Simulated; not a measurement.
**Optical constants of TaAs2**

All numbers below come from DFT PBE, scalar-relativistic, plane waves, PAW. Plane waves to 420 eV; Γ-centred k mesh 12×12×6; Fermi-Dirac smearing of 0.15 eV. No spin polarisation.

Equilibrium structure at this level:
```yaml
crystal:
  lattice:
    - [4.71916, -1.70913, 0.00753]
    - [4.71916, 1.70913, 0.00753]
    - [-3.89298, 0.00000, 6.80450]
  atoms:
    - { symbol: Ta, position: [0.84300, 0.84300, 0.80451] }
    - { symbol: Ta, position: [0.15700, 0.15700, 0.19549] }
    - { symbol: As, position: [0.14061, 0.14061, 0.52773] }
    - { symbol: As, position: [0.85939, 0.85939, 0.47227] }
    - { symbol: As, position: [0.59470, 0.59470, 0.89266] }
    - { symbol: As, position: [0.40530, 0.40530, 0.10734] }
```

In a metal these results depend on the k mesh and the smearing. Spin–orbit coupling is left out, which matters for heavy elements. A semilocal functional can close a gap that the real compound has.

Independent-particle response (no local fields, no excitons) on a 18×18×10 mesh, broadened by 0.1 eV; the Drude term is undamped and its weight carries the smearing above, which sets much of it in a semimetal. The run couldn't bound its error over part or most of this range, so small peaks and near ties are unsure. Light polarised along x. ε₁ lacks the small share of bands above those solved.

Problem. Tabulate n, κ, the reflectivity and the absorption coefficient against photon energy.

Solution.
```csv
E (eV),n,κ,R,α (10⁵ cm⁻¹)
0.2,0.81,6.14,0.92,1.24
0.7,5.38,1.04,0.49,0.74
1.2,5.52,1.39,0.50,1.69
1.7,5.38,1.92,0.52,3.32
2.2,5.41,2.34,0.54,5.21
2.7,5.41,3.02,0.57,8.26
3.2,3.88,3.42,0.56,11.08
3.7,3.83,3.44,0.56,12.90
4.2,3.07,3.38,0.56,14.40
4.7,2.91,3.71,0.60,17.65
5.2,2.32,3.44,0.59,18.12
5.7,1.83,3.37,0.62,19.46
6.2,1.58,2.95,0.59,18.53
6.7,1.55,2.83,0.57,19.19
7.2,1.29,2.93,0.63,21.37
7.7,1.01,2.86,0.67,22.32
8.2,0.78,2.59,0.68,21.54
8.7,0.66,2.34,0.68,20.68
9.2,0.58,2.16,0.67,20.10
9.7,0.58,1.98,0.64,19.45
10.2,0.56,1.88,0.63,19.47
10.7,0.48,1.81,0.65,19.67
11.2,0.43,1.73,0.66,19.67
```

Problem. Where is the highest local maximum of ε₂ between 0.3 and 12 eV?

Solution. At 2.8 eV, where ε₂ = 36.4.

Cost: 1 run of about 100 core-minutes, on Intel Xeon Processor @ 2.70GHz (shared hosts).